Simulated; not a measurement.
**Si3N4 with Si replacing N, one structure, two calculations**

Cell: a supercell of Si3N4 (space group P6_3) built from a structure deposited in the COD, with the ions relaxed around the defect (PBE).

```
CELL_PARAMETERS angstrom
7.59500 0.00000 0.00000
-3.79750 6.57746 0.00000
0.00000 0.00000 8.70690
ATOMIC_POSITIONS crystal
Si 0.71360 0.14592 0.10854
Si 0.77099 0.17032 0.44150
Si 0.77097 0.17030 0.77559
Si 0.59568 0.76186 0.27628
Si 0.58952 0.76439 0.60854
Si 0.59566 0.76183 0.94078
Si 0.83941 0.58790 0.10851
Si 0.83045 0.60058 0.44367
Si 0.83043 0.60057 0.77342
Si 0.23457 0.82489 0.27835
Si 0.23688 0.82563 0.60854
Si 0.23457 0.82489 0.93870
Si 0.38727 0.22680 0.10855
Si 0.41767 0.23181 0.44340
Si 0.41767 0.23182 0.77371
Si 0.18548 0.40797 0.29339
Si 0.17948 0.39936 0.60856
Si 0.18546 0.40795 0.92371
Si 0.00747 0.39926 0.10855
N 0.03132 0.31696 0.45169
N 0.03130 0.31691 0.76542
N 0.68437 0.01805 0.28070
N 0.69703 0.02577 0.60854
N 0.68436 0.01803 0.93638
N 0.66952 0.69451 0.10854
N 0.66417 0.69195 0.44513
N 0.66410 0.69188 0.77194
N 0.97222 0.70423 0.28332
N 0.97501 0.67627 0.60854
N 0.97220 0.70425 0.93376
N 0.30817 0.96673 0.10855
N 0.31035 0.97197 0.44443
N 0.31032 0.97198 0.77263
N 0.32576 0.28947 0.28196
N 0.34367 0.30313 0.60856
N 0.32573 0.28944 0.93516
N 0.33986 0.66967 0.92720
N 0.33988 0.66968 0.28989
N 0.32993 0.66020 0.60853
N 0.64034 0.33002 0.10855
N 0.67859 0.33744 0.44047
N 0.67859 0.33742 0.77662
```

Atoms are numbered from 1 in the order listed; like atoms form one site, named after its first atom.

First run. The numbers come from a DFT calculation (PBE, plane waves and PAW, scalar-relativistic, 420 eV cutoff, Γ-centred 3×3×2 k-points, Fermi–Dirac smearing 0.01 eV, cell charge -1).

```tsv
site	atom	V_zz (10²¹ V/m²)	η
Si5	5	0.77	0.79
Si7	7	-0.78	0.80
Si16	16	-4.36	0.26
Si17	17	1.50	0.36
Si18	18	-4.36	0.26
Si19	19	-1.22	0.79
N21	21	-3.81	0.78
N22	22	-4.95	0.41
N24	24	-4.95	0.41
N31	31	-4.31	0.11
N37	37	-4.79	0.42
N38	38	-4.79	0.42
N39	39	-5.00	0.14
N40	40	3.55	0.96
```

Second run. The same atoms and settings, except that the functional is r2SCAN and the cutoff is 500 eV.

Q: What does the second run give?

A: 

| site | atom | V_zz | η | change of V_zz |
| --- | --- | --- | --- | --- |
| Si5 | 5 | 0.76 | 0.76 | -0.01 |
| Si7 | 7 | -0.86 | 0.77 | -0.08 |
| Si16 | 16 | -4.46 | 0.25 | -0.10 |
| Si17 | 17 | 1.50 | 0.39 | 0.00 |
| Si18 | 18 | -4.46 | 0.25 | -0.10 |
| Si19 | 19 | -1.12 | 0.78 | +0.10 |
| N21 | 21 | -3.76 | 0.80 | +0.05 |
| N22 | 22 | -5.00 | 0.41 | -0.05 |
| N24 | 24 | -5.00 | 0.41 | -0.05 |
| N31 | 31 | -4.38 | 0.11 | -0.07 |
| N37 | 37 | -4.88 | 0.43 | -0.09 |
| N38 | 38 | -4.88 | 0.43 | -0.09 |
| N39 | 39 | -5.12 | 0.14 | -0.12 |
| N40 | 40 | 3.63 | 0.95 | +0.08 |

The largest change of V_zz is on N39, from -5.00 to -5.12. In per cent, |V_zz| changes by -8 to +11 on Si, -1 to +2 on N (all sites that start above 0.5). The table leaves out 28 of the 42 sites, with |V_zz| up to 5.16; their tensors move by 0.08 at most along any direction. The statements above cover all sites.

The defect repeats with the cell of 42 atoms, so it feels its images: sites between two images don't show the values beside a lone defect, and zeros or small values of η there can come from the images' arrangement. N and Si carry a gradient in the pure host already, so the values there aren't the defect's effect alone. A uniform background compensates the cell's charge.
For the first run: The cell keeps the host's lattice, where the PBE pressure is 15 GPa (in a charged cell this depends on the convention for the mean potential).
For the second run: The cell keeps the host's lattice, where the r2SCAN pressure is 9 GPa (in a charged cell this depends on the convention for the mean potential).

Of two timed runs behind this (inputs of 42 atoms), the shorter needed 3.8 min of wall time and the longer 14 min, on one thread of Intel Xeon Platinum 8259CL (Skylake/Cascade Lake). Launch command: `dft run input.yaml --threads 1 --pin off --max-ram 3072MiB --backend cpu --events-out ev --progress --plain --runs-dir out`. The machines were shared, and the program was a development build.
